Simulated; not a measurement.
NbRh:

```
CELL_PARAMETERS angstrom
2.84200 0.00000 0.00000
0.00000 2.84200 0.00000
0.00000 0.00000 3.80900
ATOMIC_POSITIONS crystal
Rh 0.50000 0.50000 0.50000
Nb 0.00000 0.00000 0.00000
```

```yaml
Program: an electronic-structure code
Task: relaxation of cell and atoms
Functional: r2SCAN
Potentials_or_basis: built-in PAW
Cutoff: "500 eV (not typed: the program's choice for these potentials)"
k_mesh: 9 × 9 × 7
Occupations: fermi-dirac, width 0.05 eV
Spin: no spin polarisation
```

At the start: volume 15.38 Å³/atom.

Problem. How do energy, volume and symmetry change on relaxing?

Solution. It ends after 5 steps and the volume is 15.60 Å³/atom (+1.4 %); space group P4/mmm (No. 123, to 0.05 Å).

Step by step:
```csv
step,energy change (eV),largest force (eV/Å),volume (Å³)
1,0.0000,0.0000,30.77
2,-0.0076,0.0000,31.19
3,-0.0077,0.0000,31.24
4,-0.0078,0.0000,31.20
5,-0.0080,0.0000,31.20
```

Final structure:
```
CELL_PARAMETERS angstrom
2.84240 0.00000 0.00000
0.00000 2.84240 0.00000
0.00000 0.00000 3.86200
ATOMIC_POSITIONS crystal
Rh 0.50000 0.50000 0.50000
Nb 0.00000 0.00000 0.00000
```

Caveat: the plane-wave basis is chosen anew once the cell has moved, so the energies of steps on either side of that aren't comparable; the PAW data sets come from PBE, with cores solved anew for the run's functional, which leaves a small shift of forces and pressure.

Time and hardware: the r2SCAN cell relaxation behind this (2 atoms in its input) took 17 s of wall time on 2 threads of Arm Neoverse V2, with a peak memory of 0.42 GiB. Command: `dft run input.yaml --threads 2 --pin off --max-ram 5632MiB --backend cpu --events-out ev --progress --plain --runs-dir out`. The host was shared, and the program was a development build.
